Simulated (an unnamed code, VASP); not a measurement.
Two plane-wave programs on SrTe

```xyz
2
Lattice="4.0879 0.0000 0.0000 0.0000 4.0879 0.0000 0.0000 0.0000 4.0879" Properties=species:S:1:pos:R:3 pbc="T T T"
Te    2.0589    2.0329    2.0332
Sr    0.0063   -0.0646   -0.0145
```

Change from the starting cell: atoms moved at random, drawn with an rms of 0.05 Å.

Alike in both runs: task single point; functional PBE; k mesh 7 × 7 × 7; occupations fermi-dirac, width 0.05 eV; no spin polarisation.

|  | VASP | unnamed code |
| --- | --- | --- |
| version | VASP 6.6.1 | unnamed code |
| potentials or method | VASP PAW PBE potentials, release 64 (Te, Sr_sv) | unnamed-code PAW |
| plane-wave cutoff (eV) | 520 | 420 |
| valence electrons in the cell | 16 | 26 |

The unnamed code gave:

| Item | Value |
| --- | --- |
| gap on the k mesh at the Fermi level (eV) | 0.88 |
| least direct gap on the mesh (eV) | 0.88 |
| pressure (GPa) | 0.0 |
| rms of the force components (eV/Å) | 0.028 |

Problem. What did VASP give for the same quantities?

Solution. gap on the k mesh at the Fermi level (eV): 0.87; least direct gap on the mesh (eV): 0.87; pressure (GPa): 0.1; rms of the force components (eV/Å): 0.029.

Atom by atom the forces differ by 0.001 eV/Å (rms over components). The two sets of potentials don't hold the same shells in valence.

Caveats: spin-orbit coupling is left out, which moves the levels of the heavy elements; an odd mesh through Γ misses points on the zone boundary, where band edges often lie (VASP); odd divisions of the mesh miss points on the zone boundary, where band edges often lie, so the gap on the mesh can be too wide (unnamed code).

Run times:

- unnamed code: 13 s of wall time on 2 threads of an Arm Neoverse V2, started by `dft run input.yaml --threads 2 --pin off --max-ram 5120MiB --backend cpu --events-out ev --progress --plain --runs-dir out`.

Each run was timed once on a shared host, so it is rough. A time includes anything else that the run computed. The unnamed code was a development build. These times show the scale of the cost.
